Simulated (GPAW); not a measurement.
# NbIn2S2 in GPAW: notebook

The runs below take NbIn2S2 through single point, with PBE+D3, optB88-vdW, r2SCAN+D3(BJ).

Everything below comes from runs of GPAW 26.7.0. Logs are shortened: lines on timing, memory, paths and dates and some standing lists are left out, and cuts for length are marked. The log counts tension as positive stress, the text compression.

### 1 The cell of the first run

The cell holds a slab with vacuum, 5 atoms: a = 3.339 Å, b = 3.339 Å, c = 23.746 Å, α = 90.00°, β = 90.00°, γ = 120.00°.

### 2 Single point, PBE+D3 (the (0 0 1) slab of NbInS2, cut from the database cell, not relaxed)

run.py

```python
import numpy as np
from ase.calculators.mixing import SumCalculator
from ase.dft.bandgap import bandgap
from ase.io import read, write
from ase.units import Bohr
from dftd3.ase import DFTD3
from gpaw import GPAW, PW
from gpaw.elf import elf_from_dft_calculation

atoms = read('POSCAR')
atoms.pbc = (True, True, False)

calc = GPAW(mode=PW(450),
            xc='PBE',
            kpts={'size': (9, 9, 1), 'gamma': True},
            occupations={'name': 'fermi-dirac', 'width': 0.05},
            setups={'S': 'v3'},
            nbands=-18,
            convergence={'density': 1e-05, 'energy': 1e-05},
            maxiter=150,
            poissonsolver={'dipolelayer': 'xy'},
            txt='gpaw.txt')
atoms.calc = SumCalculator([calc, DFTD3(method='pbe', damping='d3zero')])
energy = atoms.get_potential_energy()
forces = atoms.get_forces()
calc.write('gs.gpw')
write('result.traj', atoms)
print(f'Energy: {energy:.6f} eV')
print('Forces (eV/A):')
print(forces.round(4))
print('Fermi level:', round(calc.get_fermi_level(), 4), 'eV')
print(f'Gap: {bandgap(calc)[0]:.4f} eV, direct: {bandgap(calc, direct=True)[0]:.4f} eV')

v = calc.get_electrostatic_potential().mean(axis=(0, 1))
z = np.arange(len(v)) * atoms.cell[2, 2] / len(v)
ef = calc.get_fermi_level()
np.savetxt('planar.dat', np.c_[z, v], fmt='%.4f')
below, above = np.interp([1.5, atoms.cell[2, 2] - 1.5], z, v) - ef
print(f'Work functions: bottom {below:.4f} eV, top {above:.4f} eV')
print('Dipole moment:', *calc.get_dipole_moment().round(5), 'e A')

# fields on the real-space grid
write('density.cube', atoms, data=calc.get_pseudo_density() * Bohr**3)
write('potential.cube', atoms, data=calc.get_electrostatic_potential())
write('elf.cube', atoms, data=elf_from_dft_calculation(calc).data)
```

POSCAR

```
NbIn2S2
1.0
    3.3388606147      0.0000000000      0.0000000000
   -1.6694303074      2.8915381120      0.0000000000
    0.0000000000      0.0000000000     23.7456075300
In S Nb S In
1 1 1 1 1
Direct
    0.3333333300      0.6666666600      0.3158478885
    0.3333333300      0.6666666600      0.4340932557
    0.6666666700      0.3333333400      0.5000000000
    0.3333333300      0.6666666600      0.5659067443
    0.3333333300      0.6666666600      0.6841521115
```

Potentials or basis: GPAW PAW data sets (gpaw-data 1.2.1), newer versions, pw.

On the command line:

```
OMP_NUM_THREADS=1 python run.py
```

gpaw.txt:

```text
__  _  _
 | _ |_)|_||  |
 |__||  | ||/\| - 26.7.0

Input parameters:
  mode=PW(ecut=450.00000000000006),
  convergence={'density': 1e-05, 'energy': 1e-05},
  kpts=MonkhorstPack(size=(9, 9, 1), gamma=True),
  maxiter=150,
  nbands=-18,
  occupations=Occupations(name='fermi-dirac', width=0.05),
  poissonsolver=PoissonSolver(dipolelayer='xy'),
  setups={'S': 'v3'},
  xc=XC(name='PBE')

Diagonalizing LCAO Hamiltonian
Converting LCAO to pw mode

        In

        S

           Nb
        S

        In

Atoms  # Å, Bohr magnetons
|   | symbol |         x |        y |         z |    initial magnetic moments |
|---|--------|-----------|----------|-----------|-----------------------------|
| 0 |     In | -0.000000 | 1.927692 |  7.500000 | ( 0.0000,  0.0000,  0.0000) |
| 1 |      S | -0.000000 | 1.927692 | 10.307808 | ( 0.0000,  0.0000,  0.0000) |
| 2 |     Nb |  1.669430 | 0.963846 | 11.872804 | ( 0.0000,  0.0000,  0.0000) |
| 3 |      S | -0.000000 | 1.927692 | 13.437799 | ( 0.0000,  0.0000,  0.0000) |
| 4 |     In | -0.000000 | 1.927692 | 16.245608 | ( 0.0000,  0.0000,  0.0000) |

Unit cell  # Å
| periodic |         x |        y |         z |   lengths |     angles |
|----------|-----------|----------|-----------|-----------|------------|
|      yes |  3.338861 | 0.000000 |  0.000000 |  3.338861 |  90.000000 |
|      yes | -1.669430 | 2.891538 |  0.000000 |  3.338861 |  90.000000 |
|       no |  0.000000 | 0.000000 | 23.745608 | 23.745608 | 120.000000 |

Number of symmetries: 12
Symmetry operations  # r_c * U_cc + t_c -> r_c
|    | kind |            matrix            |
|----|------|------------------------------|
|  0 |  σ   |  1, 1, 0,  0,-1, 0,  0, 0, 1 |
|  1 |  C2  |  1, 1, 0,  0,-1, 0,  0, 0,-1 |
|  2 |  E   |  1, 0, 0,  0, 1, 0,  0, 0, 1 |
|  3 |  σ   |  1, 0, 0,  0, 1, 0,  0, 0,-1 |
|  4 |  C3  |  0, 1, 0, -1,-1, 0,  0, 0, 1 |
|  5 |  S3  |  0, 1, 0, -1,-1, 0,  0, 0,-1 |
|  6 |  σ   |  0,-1, 0, -1, 0, 0,  0, 0, 1 |
|  7 |  C2  |  0,-1, 0, -1, 0, 0,  0, 0,-1 |
|  8 |  σ   | -1, 0, 0,  1, 1, 0,  0, 0, 1 |
|  9 |  C2  | -1, 0, 0,  1, 1, 0,  0, 0,-1 |
| 10 |  C3  | -1,-1, 0,  1, 0, 0,  0, 0, 1 |
| 11 |  S3  | -1,-1, 0,  1, 0, 0,  0, 0,-1 |

BZ-sampling:
  Number of BZ points: 81
  Number of IBZ points: 12

  Monkhorst-Pack size: [9, 9, 1]
  Monkhorst-Pack shift: [0, 0, 0]

K-points  # in reciprocal-cell coordinates
|     |                                coordinates |     weight |
|-----|--------------------------------------------|------------|
|   0 | (  0.00000000,   0.00000000,   0.00000000) | 0.01234568 |
|   1 | (  0.11111111,   0.00000000,   0.00000000) | 0.07407407 |
|   2 | (  0.22222222,  -0.11111111,   0.00000000) | 0.07407407 |
|   3 | (  0.22222222,   0.00000000,   0.00000000) | 0.07407407 |
|   4 | (  0.33333333,  -0.11111111,   0.00000000) | 0.14814815 |
|   5 | (  0.33333333,   0.00000000,   0.00000000) | 0.07407407 |
|   6 | (  0.33333333,   0.33333333,   0.00000000) | 0.02469136 |
|   7 | (  0.44444444,  -0.22222222,   0.00000000) | 0.07407407 |
|   8 | (  0.44444444,  -0.11111111,   0.00000000) | 0.14814815 |
|   9 | (  0.44444444,   0.00000000,   0.00000000) | 0.07407407 |
| ... |                                            |            |
|  11 | (  0.44444444,   0.44444444,   0.00000000) | 0.07407407 |

Plane wave coefficients: 4995
Cutoff: 450.00000000000006 eV

Spin-components: 1 (collinear spins)
Bands:           43
Projectors:      28
Spin-degeneracy: 2
Datatype:        complex128

Parallelization:
  kpt:    1
  domain: 1
  band:   1

Density:
  Valence electrons: 51.0
  Components: 1
  Grid points: [ 18  18 120]
  Charge: 0.0  # |e|

Potential:
  Grid points: [ 18  18 120]

species:
  In:
    name:    Indium
    Z:       49.0
    valence: 13
    core:    36
    charge:  0.0  # [|e|]
    compensation charges:
      type: gauss
      rc: 0.36  # [Å]
      lmax: 2
    cutoffs:
      filter: 2.09  # [Å]
      core: 2.48  # [Å]
    projectors
    | kind |    occ | energy [eV] | rcut [Å] |
    |------|--------|-------------|----------|
    |   5s |  2.000 |      -8.203 |    1.185 |
    |   5p |  1.000 |      -2.521 |    1.244 |
    |   4d | 10.000 |     -18.629 |    1.148 |
    |    s |        |      19.008 |    1.185 |
    |    p |        |      24.691 |    1.244 |
    |    d |        |       8.583 |    1.148 |

    Using partial waves for In as LCAO basis

  S:
    name:    Sulfur
    Z:       16.0
    valence: 6
    core:    10
    charge:  0.0  # [|e|]
    compensation charges:
      type: gauss
      rc: 0.26  # [Å]
      lmax: 2
    cutoffs:
      filter: 2.13  # [Å]
      core: 1.67  # [Å]
    projectors
    | kind |    occ | energy [eV] | rcut [Å] |
    |------|--------|-------------|----------|
    |   3s |  2.000 |     -17.256 |    1.217 |
    |   3p |  4.000 |      -7.009 |    0.953 |
    |    s |        |       9.955 |    1.217 |
    |    p |        |      20.203 |    0.953 |
    |    d |        |       0.000 |    0.847 |

    Using partial waves for S as LCAO basis

  Nb:
    name:    Niobium
    Z:       41.0
    valence: 13
    core:    28
    charge:  0.0  # [|e|]
    compensation charges:
      type: gauss
      rc: 0.40  # [Å]
      lmax: 2
    cutoffs:
      filter: 2.35  # [Å]
      core: 1.51  # [Å]
    projectors
    | kind |    occ | energy [eV] | rcut [Å] |
    |------|--------|-------------|----------|
    |   4s |  2.000 |     -58.361 |    1.323 |
    |   5s |  1.000 |      -3.980 |    1.323 |
    |   4p |  6.000 |     -34.526 |    1.323 |
    |   5p |  0.000 |      -1.111 |    1.323 |
    |   4d |  4.000 |      -3.041 |    1.244 |
    |    d |        |      24.171 |    1.244 |

    Using partial waves for Nb as LCAO basis

Reference energy: -445574.029438  # eV

eigensolver:
  PPCG
  Converge bands: occupied
  niter=2

density mixing:
  MSR1-Mixer
  Pratt-step length: 0.05
  Maximum mixing coefficient: 0.75
  Old densities: 10
  SVD Regularization: 0.005
  Good broyden scale: 1.0
  Trust region scale: 1.0
  Backstep threshold: 4.0
  History deletion threshold: 6.0
  Fourier metric: weight=20.0, sigma=0.015

occupation numbers:
  Fermi-Dirac:
    width: 0.0500  # eV

<gpaw.new.pw.poisson.DipoleLayerPWPoissonSolver object>
xc functional:
  name: PBE with 2 nearest neighbor stencil

convergence criteria:
- Maximum integral of absolute [dens]ity change: 1e-05 electrons / valence electron
- Maximum [total energy] change in last 3 cyles: 1e-05 eV / valence electron
- Maximum integral of absolute [eigenst]ate change: 4e-08 eV^2 / valence electron
maximum number of iterations: 150

SCF iterations
|iter     | |      energy | eigst |  dens |
|---------|-|-------------|-------|-------|
|iter:   1| |  -28.812897 | +0.07 |       |
|iter:   2| |  -28.500782 | -1.43 | -1.18 |
|iter:   3| |  -31.025870 | -1.22 | -1.23 |
|iter:   4| |  -28.128350 | -1.23 | -1.08 |
|iter:   5| |  -27.507738 | -2.45 | -1.49 |
|iter:   6| |  -27.406035 | -2.79 | -1.74 |
|iter:   7| |  -27.417217 | -3.29 | -2.16 |
|iter:   8| |  -27.393624 | -3.73 | -2.19 |
|iter:   9| |  -27.393276 | -4.93 | -3.00 |
|iter:  10| |  -27.393483c| -5.32 | -3.19 |
|iter:  11| |  -27.393340c| -6.16 | -3.51 |
|iter:  12| |  -27.393333c| -7.33 | -4.43 |
|iter:  13| |  -27.393331c| -7.68c| -5.00 |
|iter:  14| |  -27.393332c| -8.15c| -5.54c|

Converged in 14 steps
Energy contributions relative to reference atoms: (reference = -445574.029438)

Energy contributions:
  Kinetic:          31.646847
  Coulomb:         -36.739677
  Zero:              0.352153
  External:          0.000000
  Xc:              -22.644935
  Entropy:          -0.015441
  Spinorbit:         0.000000
  ----------------------------
  Free energy:     -27.401052
  Extrapolated:    -27.393332

dipole moment: (-5.524362, 3.189492, 0.000005)  # |e|*Ang

Fermi level: 1.668
Eigenvalues  # (at kpt = [0.000, 0.000, 0.000])
| band index |      eig [eV] | occ [0-2] |
|------------|---------------|-----------|
|          0 |       -53.481 |     2.000 |
|        ... |               |           |
|         17 |        -5.649 |     2.000 |
|         18 |        -3.812 |     2.000 |
|         19 |        -1.312 |     2.000 |
|         20 |        -1.139 |     2.000 |
|         21 |        -1.139 |     2.000 |
|         22 |        -0.193 |     2.000 |
|         23 |        -0.193 |     2.000 |
|         24 |         0.881 |     2.000 |
|         25 |         2.800 |     0.000 |
|         26 |         3.174 |     0.000 |
|         27 |         4.072 |     0.000 |
|         28 |         4.072 |     0.000 |
|         29 |         4.134 |     0.000 |
|         30 |         4.134 |     0.000 |
|         31 |         5.005 |     0.000 |
|         32 |         5.467 |     0.000 |
|        ... |               |           |
|         42 |        11.499 |     0.000 |

No gap
No difference between direct/indirect transitions
vacuum-level: 5.206  # V
Workfunctions: 3.539, 3.539 eV (top, bottom)

Forces  # eV/Ang
|        x |        y |        z |
|----------|----------|----------|
|  0.00000 | -0.00000 |  0.18782 |  # In   0
|  0.00000 |  0.00000 | -0.06735 |  # S    1
| -0.00000 |  0.00000 |  0.00000 |  # Nb   2
|  0.00000 |  0.00000 |  0.06735 |  # S    3
|  0.00000 | -0.00000 | -0.18782 |  # In   4

# Writing to gs.gpw (mode='')
```

Run time: 63 s. Hardware: 1 thread of Arm Neoverse V2, shared host; peak memory 0.26 GiB.

Results:

```
Free energy                     : -28.5502 eV
Largest force                   : 0.364 eV/Å
Band gap on the k mesh          : none (metal or under the smearing width)
Dispersion energy per atom      : -0.230 eV
Dipole across the slab          : 0.00 e·Å
Work function of the upper face : 3.54 eV
Work function of the lower face : 3.54 eV
```

Forces on the atoms (eV/Å):
```
In   0.000  0.000  0.364
S    0.000  0.000 -0.070
Nb   0.000  0.000  0.000
S    0.000  0.000  0.070
In   0.000  0.000 -0.364
```

Levels at points of the mesh, in eV from the Fermi level:
```csv
k point,band 23,band 24,band 25,band 26,band 27,band 28
"(0.00, 0.00, 0.00)",-1.86,-1.86,-0.79,1.13,1.51,2.40
```

### 3 Single point, optB88-vdW (the (0 0 1) slab of NbInS2, cut from the database cell, not relaxed)

run.py

```python
import numpy as np
from ase.dft.bandgap import bandgap
from ase.io import read, write
from gpaw import GPAW

atoms = read('NbIn2S2.xyz')
atoms.pbc = (True, True, False)

calc = GPAW(mode='lcao',
            h=0.16,
            basis='dzp',
            xc={'name': 'optB88-vdW', 'backend': 'libvdwxc'},
            kpts={'size': (9, 9, 1), 'gamma': True},
            occupations={'name': 'fermi-dirac', 'width': 0.05},
            convergence={'density': 1e-05, 'energy': 1e-05},
            random=True,
            maxiter=75,
            legacy_gpaw=True,
            poissonsolver={'dipolelayer': 'xy'},
            txt='gpaw.txt')
atoms.calc = calc
energy = atoms.get_potential_energy()
forces = atoms.get_forces()
calc.write('gs.gpw')
write('result.traj', atoms)
print(f'Energy: {energy:.6f} eV')
print('Forces (eV/A):')
print(forces.round(4))
print('Fermi level:', round(calc.get_fermi_level(), 4), 'eV')
print(f'Gap: {bandgap(calc)[0]:.4f} eV, direct: {bandgap(calc, direct=True)[0]:.4f} eV')

v = calc.get_electrostatic_potential().mean(axis=(0, 1))
z = np.arange(len(v)) * atoms.cell[2, 2] / len(v)
ef = calc.get_fermi_level()
np.savetxt('planar.dat', np.c_[z, v], fmt='%.4f')
below, above = np.interp([1.5, atoms.cell[2, 2] - 1.5], z, v) - ef
print(f'Work functions: bottom {below:.4f} eV, top {above:.4f} eV')
print('Dipole moment:', *calc.get_dipole_moment().round(5), 'e A')
```

NbIn2S2.xyz

```xyz
5
Lattice="3.3388606147 0.0000000000 0.0000000000 -1.6694303074 2.8915381120 0.0000000000 0.0000000000 0.0000000000 23.7456075300" Properties=species:S:1:pos:R:3 pbc="T T T"
In     0.0000000000      1.9276920554      7.5000000000
S      0.0000000000      1.9276920554     10.3078080820
Nb     1.6694303073      0.9638460566     11.8728037650
S      0.0000000000      1.9276920554     13.4377994480
In     0.0000000000      1.9276920554     16.2456075300
```

Potentials or basis: GPAW PAW data sets (gpaw-data 1.2.1), lcao:dzp.

On the command line:

```
OMP_NUM_THREADS=1 python run.py
```

It took 4 min on 1 thread of Arm Neoverse V2, shared host; peak memory 0.44 GiB.

It converged, with:

```yaml
Free_energy: -141.2934 eV
Largest_force: 0.512 eV/Å
Band_gap_on_the_k_mesh: none (metal or under the smearing width)
Dipole_across_the_slab: 0.00 e·Å
Work_function_of_the_upper_face: 3.68 eV
Work_function_of_the_lower_face: 3.68 eV
```

Forces in eV/Å, atoms in the order of the input:
```
In   0.000  0.000  0.118
S    0.000  0.000 -0.512
Nb   0.000  0.000  0.000
S    0.000  0.000  0.512
In   0.000  0.000 -0.118
```

Levels at points of the mesh, in eV from the Fermi level:
```csv
k point,band 22,band 23,band 24,band 25,band 26,band 27,band 28,band 29
"(0.00, 0.00, 0.00)",-2.82,-1.84,-1.84,-0.78,1.15,1.54,2.45,2.45
```

Caveat: the real-space grid adds noise to forces; the PAW data sets were made with another functional, which shifts forces and pressure a little; the basis of atomic orbitals isn't converged, which shifts pressures, moduli and gaps.

### 4 Single point, r2SCAN+D3(BJ) (the (0 0 1) slab of NbInS2, cut from the database cell, not relaxed)

run.py

```python
import numpy as np
from ase import Atoms
from ase.calculators.mixing import SumCalculator
from ase.dft.bandgap import bandgap
from ase.io import write
from dftd3.ase import DFTD3
from gpaw import GPAW, PW

atoms = Atoms(['In', 'S', 'Nb', 'S', 'In'],
              cell=[[3.3388606147, 0, 0.0],
                    [-1.6694303074, 2.891538112, 0.0],
                    [0.0, 0.0, 23.74560753]],
              scaled_positions=[[0.33333333, 0.66666666, 0.3158478885],
                                [0.33333333, 0.66666666, 0.4340932557],
                                [0.66666667, 0.33333334, 0.5],
                                [0.33333333, 0.66666666, 0.5659067443],
                                [0.33333333, 0.66666666, 0.6841521115]],
              pbc=True)
atoms.pbc = (True, True, False)

calc = GPAW(mode=PW(450),
            xc='MGGA_X_R2SCAN+MGGA_C_R2SCAN',
            kpts={'size': (9, 9, 1), 'gamma': True},
            occupations={'name': 'fermi-dirac', 'width': 0.05},
            setups={'Nb': '5'},
            nbands=-18,
            convergence={'density': 1e-05, 'energy': 1e-05},
            maxiter=150,
            poissonsolver={'dipolelayer': 'xy'},
            txt='gpaw.txt')
atoms.calc = SumCalculator([calc, DFTD3(method='r2scan', damping='d3bj')])
energy = atoms.get_potential_energy()
forces = atoms.get_forces()
calc.write('gs.gpw')
write('result.traj', atoms)
print(f'Energy: {energy:.6f} eV')
print('Forces (eV/A):')
print(forces.round(4))
print('Fermi level:', round(calc.get_fermi_level(), 4), 'eV')
print(f'Gap: {bandgap(calc)[0]:.4f} eV, direct: {bandgap(calc, direct=True)[0]:.4f} eV')

v = calc.get_electrostatic_potential().mean(axis=(0, 1))
z = np.arange(len(v)) * atoms.cell[2, 2] / len(v)
ef = calc.get_fermi_level()
np.savetxt('planar.dat', np.c_[z, v], fmt='%.4f')
below, above = np.interp([1.5, atoms.cell[2, 2] - 1.5], z, v) - ef
print(f'Work functions: bottom {below:.4f} eV, top {above:.4f} eV')
print('Dipole moment:', *calc.get_dipole_moment().round(5), 'e A')
```

Potentials or basis: GPAW PAW data sets (gpaw-data 1.2.1), other valence, pw.

On the command line:

```
OMP_NUM_THREADS=1 python run.py
```

Wall time 4.1 min (1 thread of Arm Neoverse V2, shared host); peak memory 0.46 GiB.

It converged, with:

```
Free energy                     : -75.5801 eV
Largest force                   : 0.378 eV/Å
Band gap on the k mesh          : none (metal or under the smearing width)
Dispersion energy per atom      : -0.148 eV
Dipole across the slab          : 0.00 e·Å
Work function of the upper face : 3.61 eV
Work function of the lower face : 3.61 eV
```

Forces in eV/Å, atoms in the order of the input:
```
In   0.000  0.000  0.378
S    0.000  0.000 -0.322
Nb   0.000  0.000  0.000
S    0.000  0.000  0.322
In   0.000  0.000 -0.378
```

Levels at points of the mesh, in eV from the Fermi level:
```tsv
k point	band 19	band 20	band 21	band 22	band 23	band 24
(0.00, 0.00, 0.00)	-2.02	-2.02	-0.76	1.29	1.67	2.57
```

Caveat: the PAW data sets were made with another functional, which shifts forces and pressure a little.

### 5 Overview

```tsv
level	potentials or basis	cutoff (eV)	maxiter	data set	random start of the orbitals	older calculator (legacy_gpaw)	mixer	grid spacing	other keys	gap on the mesh (eV)	largest force (eV/Å)	work function (eV)
PBE+D3	GPAW PAW data sets (gpaw-data 1.2.1), newer versions, pw	450	150	S v3	-	-	-	-	-	none	0.36	3.54
optB88-vdW	GPAW PAW data sets (gpaw-data 1.2.1), lcao:dzp	-	75	-	yes	yes	pulay	0.16 Å	several, not listed	none	0.51	3.68
r2SCAN+D3(BJ)	GPAW PAW data sets (gpaw-data 1.2.1), other valence, pw	450	150	Nb 5	-	-	-	-	-	none	0.38	3.61
```

Alike in all rows: task single point; no spin polarisation; cell the (0 0 1) slab of NbInS2, cut from the database cell, not relaxed; k mesh 9 × 9 × 1; smearing fermi-dirac 0.05 eV.

Caveats: the PAW data sets were made with another functional, which shifts forces and pressure a little (some runs); the real-space grid adds noise to forces (some runs); the basis of atomic orbitals isn't converged, which shifts pressures, moduli and gaps (some runs).

Absolute energies hang on the potentials; compare differences alone.
